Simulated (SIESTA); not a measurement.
A run of SIESTA 5.4.2:

The input B2W.fdf:

```
SystemName                      B2W
SystemLabel                     B2W
NumberOfSpecies                 2
NumberOfAtoms                   3
%block ChemicalSpeciesLabel
  1  74 W
  2   5 B
%endblock ChemicalSpeciesLabel

LatticeConstant                 1.0 Ang
%block LatticeVectors
     3.0200000000     0.0000000000     0.0000000000
    -1.5100000000     2.6153967194     0.0000000000
     0.0000000000     0.0000000000     3.0500000000
%endblock LatticeVectors
AtomicCoordinatesFormat         Ang
%block AtomicCoordinatesAndAtomicSpecies
     0.0000000000     0.0000000000     0.0000000000  1
     1.5100000002     0.8717989064     1.5250000000  2
    -0.0000000002     1.7435978130     1.5250000000  2
%endblock AtomicCoordinatesAndAtomicSpecies

%block kgrid.MonkhorstPack
   10   0   0  0.0
    0  10   0  0.0
    0   0   9  0.0
%endblock kgrid.MonkhorstPack
XC.Functional                   GGA
XC.Authors                      PBE
PAO.BasisSize                   DZP
PAO.EnergyShift                 0.002 Ry
Mesh.Cutoff                     800 Ry
OccupationFunction              FD
ElectronicTemperature           0.05 eV
MaxSCFIterations                120
SCF.MustConverge                false
SCF.Mixer.Method                Pulay
SCF.Mixer.Weight                0.25
SCF.Mixer.History               8
SCF.DM.Tolerance                5.0e-05
SCF.H.Tolerance                 1.0e-03 eV
WriteForces                     true
Charge.Mulliken                 end
Charge.Hirshfeld                end
Charge.Voronoi                  end
SaveRho                         true
SaveElectrostaticPotential      true
```

Potentials or basis: PseudoDojo 0.4 standard (PBE files), DZP (energy shift 0.002 Ry).

Run with:

```console
$ siesta B2W.fdf > B2W.out 2>&1
```

Hardware: 1 thread of Intel(R) Xeon(R) 6975P-C (Granite Rapids), with other jobs on the host.

Question: How long does it take, and how much memory?

Answer: Wall time 2.7 min on 1 thread of Intel(R) Xeon(R) 6975P-C (Granite Rapids), with other jobs on the host, peak memory 0.45 GiB. Counts: scf iterations 9, k points 460, bands 45.
